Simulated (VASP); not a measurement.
# YGa2 (P6/mmm) in VASP: notebook

One crystal, YGa2, is run at these levels: PBEsol; tasks: single point.

Everything below comes from runs of VASP 6.6.1. Logs are shortened: lines on timing, memory, paths and dates and some standing lists are left out, and cuts for length are marked.

**1. The crystal as given**

Symmetry: P6/mmm, No. 191, hexagonal system. Conventional cell: a = 4.217 Å, b = 4.217 Å, c = 4.111 Å, α = 90.00°, β = 90.00°, γ = 120.00°. Y (site symmetry 6/mmm) is surrounded by 12 Ga at 3.19 Å. Ga (site symmetry -6m2) is surrounded by 3 Ga at 2.43 Å.

**2. Single point, PBEsol**

Contents of INCAR:

```
SYSTEM = YGa2
ALGO = Normal ; EDIFF = 1E-6
ENCUT = 520 ; GGA = PS
ISIF = 2 ; ISMEAR = -1
LASPH = .True. ; LCHARG = .False.
LREAL = .False. ; LWAVE = .False.
NBANDS = 26 ; NELM = 100
PREC = Accurate ; SIGMA = 0.15
```

Contents of KPOINTS:

```
k-points
0
Gamma
  6 6 6
  0 0 0
```

Contents of POSCAR:

```
YGa2
1.0
    4.2170000000      0.0000000000      0.0000000000
   -2.1085000000      3.6520291300      0.0000000000
    0.0000000000      0.0000000000      4.1110000000
Y Ga
1 2
Direct
    0.0000000000      0.0000000000      0.0000000000
    0.3333333338      0.6666666676      0.5000000000
    0.6666666662      0.3333333324      0.5000000000
```

Potentials or basis: VASP PAW PBE potentials, release 64 (Y_sv, Ga_d).

On the command line:

```console
$ cat potpaw_PBE.64/Y_sv/POTCAR potpaw_PBE.64/Ga_d/POTCAR > POTCAR
$ mpirun -np 1 vasp_std > vasp.out
```

OUTCAR:

```text
SYSTEM = YGa2
   EDIFF = 1E-6
   ENCUT = 520
   GGA = PS
   ISIF = 2
   ISMEAR = -1
   LASPH = .True.
   LREAL = .False.
   NELM = 100
   PREC = Accurate

 ion  position               nearest neighbor table
   1  0.000  0.000  0.000-   3 3.19   3 3.19   2 3.19   3 3.19   2 3.19   3 3.19   2 3.19   2 3.19
                             3 3.19   3 3.19   2 3.19   2 3.19
   2  0.333  0.667  0.500-   3 2.43   3 2.43   3 2.43   1 3.19   1 3.19   1 3.19   1 3.19   1 3.19
                             1 3.19
   3  0.667  0.333  0.500-   2 2.43   2 2.43   2 2.43   1 3.19   1 3.19   1 3.19   1 3.19   1 3.19
                             1 3.19

  LATTYP: Found a hexagonal cell.
 ALAT       =     4.2170000000
 C/A-ratio  =     0.9748636471

  Lattice vectors:

 A1 = (   4.2170000000,   0.0000000000,   0.0000000000)
 A2 = (  -2.1085000000,   3.6520291300,   0.0000000000)
 A3 = (   0.0000000000,   0.0000000000,   4.1110000000)

Analysis of symmetry for initial positions (statically):
=====================================================================
 Subroutine PRICEL returns:
 Original cell was already a primitive cell.

 Routine SETGRP: Setting up the symmetry group for a
 hexagonal supercell.

 Subroutine GETGRP returns: Found 24 space group operations
 (whereof 24 operations were pure point group operations)
 out of a pool of 24 trial point group operations.

The static configuration has the point symmetry D_6h.

Analysis of symmetry for dynamics (positions and initial velocities):
=====================================================================
 Subroutine PRICEL returns:
 Original cell was already a primitive cell.

 Routine SETGRP: Setting up the symmetry group for a
 hexagonal supercell.

 Subroutine GETGRP returns: Found 24 space group operations
 (whereof 24 operations were pure point group operations)
 out of a pool of 24 trial point group operations.

The dynamic configuration has the point symmetry D_6h.

 Subroutine INISYM returns: Found 24 space group operations
 (whereof 24 operations are pure point group operations),
 and found     1 'primitive' translations

----------------------------------------------------------------------------------------

                                     Primitive cell

  volume of cell :      63.3119

  direct lattice vectors                    reciprocal lattice vectors
     4.217000000  0.000000000  0.000000000     0.237135404  0.136910189  0.000000000
    -2.108500000  3.652029130  0.000000000     0.000000000  0.273820379  0.000000000
     0.000000000  0.000000000  4.111000000     0.000000000  0.000000000  0.243249818

  length of vectors
     4.217000000  4.217000002  4.111000000     0.273820379  0.273820379  0.243249818

  position of ions in fractional coordinates (direct lattice)
     0.000000000  0.000000000  0.000000000
     0.333333334  0.666666668  0.500000000
     0.666666666  0.333333332  0.500000000

  ion indices of the primitive-cell ions
   primitive index   ion index
                 1           1
                 2           2
                 3           3

----------------------------------------------------------------------------------------

 KPOINTS: k-points

Automatic generation of k-mesh.
 Grid dimensions read from file:
 generate k-points for:    6    6    6

 Generating k-lattice:

  Cartesian coordinates                     Fractional coordinates (reciprocal lattice)
     0.039522567  0.022818365  0.000000000     0.166666667  0.000000000  0.000000000
     0.000000000  0.045636730  0.000000000     0.000000000  0.166666667  0.000000000
     0.000000000  0.000000000  0.040541636     0.000000000  0.000000000  0.166666667

  Length of vectors
     0.045636730  0.045636730  0.040541636

  Shift w.r.t. Gamma in fractional coordinates (k-lattice)
     0.000000000  0.000000000  0.000000000

 Subroutine IBZKPT returns following result:
 ===========================================

 Found     28 irreducible k-points:

 Following reciprocal coordinates:
            Coordinates               Weight
  0.000000  0.000000  0.000000      1.000000
  0.166667  0.000000  0.000000      6.000000
  0.333333  0.000000  0.000000      6.000000
  0.500000  0.000000  0.000000      3.000000
  0.166667  0.166667  0.000000      6.000000
  0.333333  0.166667  0.000000     12.000000
[... 16 lines left out ...]
  0.166667  0.000000  0.500000      6.000000
  0.333333  0.000000  0.500000      6.000000
 [... further k-points ...]
   k-points           NKPTS =     28   k-points in BZ     NKDIM =     28   number of bands    NBANDS=     26
   number of dos      NEDOS =    301   number of ions     NIONS =      3
   total plane-waves  NPLWV =  32768
   dimension x,y,z NGX =    32 NGY =   32 NGZ =   32
   dimension x,y,z NGXF=    64 NGYF=   64 NGZF=   64
   ions per type =               1   2
   NGX,Y,Z   is equivalent  to a cutoff of  12.62, 12.62, 12.94 a.u.
   NGXF,Y,Z  is equivalent  to a cutoff of  25.23, 25.23, 25.88 a.u.
 SYSTEM =  YGa2
   PREC   = accura    normal or accurate (medium, high low for compatibility)
   ISTART =      0    job   : 0-new  1-cont  2-samecut
   ICHARG =      2    charge: 1-file 2-atom 10-const
   ISPIN  =      1    spin polarized calculation?
   LNONCOLLINEAR =      F non collinear calculations
   LSORBIT =      F    spin-orbit coupling
   LASPH  =      T    aspherical Exc in radial PAW
   ENCUT  =  520.0 eV  38.22 Ry    6.18 a.u.   7.84  7.84  7.64*2*pi/ulx,y,z
   NELM   =    100;   NELMIN=  2; NELMDL= -5     # of ELM steps
   EDIFF  = 0.1E-05   stopping-criterion for ELM
   LREAL  =      F    real-space projection
[... 7 lines left out ...]
   TEBEG  =    0.0;   TEEND  =   0.0 temperature during run
   PSTRESS=    0.0 pullay stress
   NELECT =      37.0000    total number of electrons
   NUPDOWN=      -1.0000    fix difference up-down
   EMIN   =  10.00;   EMAX   =-10.00  energy-range for DOS
   EFERMI =   0.00;   METHOD = LEGACY
   ISMEAR =    -1;   SIGMA  =   0.15  broadening in eV -4-tet -1-fermi 0-gaus
   EFERMI_NEDOS =   21; number of points for ismear=-14 and -15
   IALGO  =     38    algorithm
   IMIX   =      4    mixing-type and parameters
     AMIX     =   0.40;   BMIX     =  1.00
     AMIX_MAG =   1.60;   BMIX_MAG =  1.00
  volume/ion in A,a.u.               =      21.10       142.42
  Fermi-wavevector in a.u.,A,eV,Ry     =   1.368717  2.586500 25.488964  1.873386
  Thomas-Fermi vector in A             =   2.494656
   LORBIT       =      0    0 simple, 1 ext, 2 COOP (PROOUT), +10 PAW based schemes
   GGA     = PS    functional components
   LHFCALC =     F    Hartree Fock is set to
   AEXX    =    0.0000 exact exchange contribution
   IVDW    =     0    specifies the selected vdW correction
   LEPSILON=     F    determine dielectric tensor
   LRPA    =     F    only Hartree local field effects (RPA)
 non-spin polarized calculation
  energy-cutoff  :      520.00
  volume of cell :       63.31
 maximum number of plane-waves:      1740
 NGX is ok and might be reduce to    32
   NGX = 15   NGY = 15   NGZ = 15

 number of electron      36.9999999 magnetization

 Free energy of the ion-electron system (eV)
  ---------------------------------------------------
  ext. energy  EPLUGINS =         0.00000000
  ---------------------------------------------------
  free energy    TOTEN  =       -15.70033665 eV

  energy without entropy =      -15.60926532  energy(sigma->0) =      -15.65480098

 E-fermi :   4.7358     XC(G=0): -10.8429

 val. band max:        4.6690253659   @ k =   0.0000   0.0000   0.0000
 cond. band min:       4.7454452077   @ k =   0.0000   0.0000   0.3333
 fundamental gap:      0.0764198418
 Fermi energy:         4.7358021976

 k-point     1 :       0.0000    0.0000    0.0000
  band No.  band energies     occupation
      1     -37.8163      2.00000
      2     -17.8425      2.00000
      3     -17.7747      2.00000
      4     -17.7747      2.00000
      5     -10.0510      2.00000
      6      -9.9713      2.00000
[... 18 lines left out ...]
     25       9.3871      0.00000
     26       9.6411      0.00000

 k-point     2 :       0.1667    0.0000    0.0000
  band No.  band energies     occupation
      1     -37.8150      2.00000
      2     -17.8397      2.00000
      3     -17.8010      2.00000
      4     -17.7805      2.00000
      5     -10.0679      2.00000
      6     -10.0396      2.00000
[... 18 lines left out ...]
     25       9.5291      0.00000
     26      11.0813      0.00000

 k-point     3 :       0.3333    0.0000    0.0000
  band No.  band energies     occupation
      1     -37.8123      2.00000
      2     -17.8526      2.00000
      3     -17.8341      2.00000
      4     -17.7920      2.00000
      5     -10.1458      2.00000
      6     -10.1187      2.00000
[... 18 lines left out ...]
     25      10.9068      0.00000
     26      11.5129      0.00000

 k-point     4 :       0.5000    0.0000    0.0000
  band No.  band energies     occupation
      1     -37.8110      2.00000
      2     -17.8781      2.00000
      3     -17.8313      2.00000
      4     -17.7977      2.00000
      5     -10.1808      2.00000
      6     -10.1479      2.00000
[... 18 lines left out ...]
     25       9.5996      0.00000
     26      12.5922      0.00000

 k-point     5 :       0.1667    0.1667    0.0000
  band No.  band energies     occupation
      1     -37.8130      2.00000
      2     -17.8355      2.00000
      3     -17.8348      2.00000
      4     -17.7941      2.00000
      5     -10.1530      2.00000
      6     -10.0597      2.00000
[... 18 lines left out ...]
     25       9.7487      0.00000
     26      10.9798      0.00000

 k-point     6 :       0.3333    0.1667    0.0000
  band No.  band energies     occupation
      1     -37.8110      2.00000
      2     -17.8646      2.00000
      3     -17.8313      2.00000
      4     -17.8114      2.00000
      5     -10.2228      2.00000
      6     -10.0837      2.00000
[... 427 lines left out ...]
 k-point    21 :       0.3333    0.3333    0.3333
  band No.  band energies     occupation
      1     -37.8074      2.00000
      2     -17.8989      2.00000
      3     -17.8354      2.00000
      4     -17.8354      2.00000
      5     -10.2502      2.00000
      6     -10.0328      2.00000
[... 18 lines left out ...]
     25       9.1703      0.00000
     26      12.9005      0.00000

 k-point    22 :       0.0000    0.0000    0.5000
  band No.  band energies     occupation
      1     -37.8122      2.00000
      2     -17.9521      2.00000
      3     -17.7654      2.00000
      4     -17.7654      2.00000
      5     -10.0322      2.00000
      6      -9.9704      2.00000
[... 18 lines left out ...]
     25       9.2319      0.00000
     26      11.6218      0.00000

 k-point    23 :       0.1667    0.0000    0.5000
  band No.  band energies     occupation
      1     -37.8109      2.00000
      2     -17.9452      2.00000
      3     -17.7891      2.00000
      4     -17.7715      2.00000
      5     -10.0649      2.00000
      6     -10.0409      2.00000
[... 18 lines left out ...]
     25      10.5373      0.00000
     26      11.1367      0.00000

 k-point    24 :       0.3333    0.0000    0.5000
  band No.  band energies     occupation
      1     -37.8083      2.00000
      2     -17.9316      2.00000
      3     -17.8359      2.00000
      4     -17.7836      2.00000
      5     -10.1431      2.00000
      6     -10.1201      2.00000
[... 18 lines left out ...]
     25      10.1004      0.00000
     26      12.0254      0.00000

 [... further k-points ...]
[... 5 lines left out ...]
  --------------------------------------------------------------------------------------
  -------------------------------------------------------------------------------------
  Total       -1.3134434     -1.3134434     -1.2366805      0.0000000     -0.0000000      0.0000000
  in kB      -33.2381328    -33.2381329    -31.2955642      0.0000000     -0.0000000      0.0000000
  external PRESSURE =     -32.5906100 kB  Pullay stress =       0.0000000 kB

 VOLUME and BASIS-vectors are now :
 -----------------------------------------------------------------------------
  energy-cutoff  :      520.00
  volume of cell :       63.31
      direct lattice vectors                 reciprocal lattice vectors
     4.217000000  0.000000000  0.000000000     0.237135404  0.136910189  0.000000000
    -2.108500000  3.652029130  0.000000000     0.000000000  0.273820379  0.000000000
     0.000000000  0.000000000  4.111000000     0.000000000  0.000000000  0.243249818

 POSITION                                       TOTAL-FORCE (eV/Angst)
 -----------------------------------------------------------------------------------
      0.00000      0.00000      0.00000         0.000000      0.000000      0.000000
      0.00000      2.43469      2.05550        -0.000000     -0.000000      0.000000
      2.10850      1.21734      2.05550         0.000000      0.000000     -0.000000
 -----------------------------------------------------------------------------------
    total drift:                                0.000000     -0.000000      0.000000

  FREE ENERGIE OF THE ION-ELECTRON SYSTEM (eV)
  ---------------------------------------------------
  free  energy   TOTEN  =       -15.7003366463 eV

  energy  without entropy=      -15.6092653209  energy(sigma->0) =      -15.65480098
```

It took 22 s on 1 thread of Intel Xeon Platinum 8559C (Emerald Rapids), shared host; peak memory 0.21 GiB.

What came out:

* Free energy: -15.7003 eV
* Pressure: -3.3 GPa
* Band gap on the k mesh: none (metal or under the smearing width)

Levels at points of the mesh, in eV from the Fermi level:
```tsv
k point	band 17	band 18	band 19	band 20	band 21	band 22
(0.00, 0.00, 0.00)	-0.88	-0.20	-0.07	1.06	2.96	2.96
(0.50, 0.00, 0.00)	-1.34	-0.87	-0.53	2.57	3.41	3.47
(0.00, 0.00, 0.50)	0.73	0.73	0.75	0.75	1.64	1.64
(0.50, 0.00, 0.50)	-2.16	-1.71	-1.49	1.98	3.77	3.91
```

Caveat: the PAW data sets were made with another functional, which shifts forces and pressure a little.

(Part 1 of 2 ends here.)
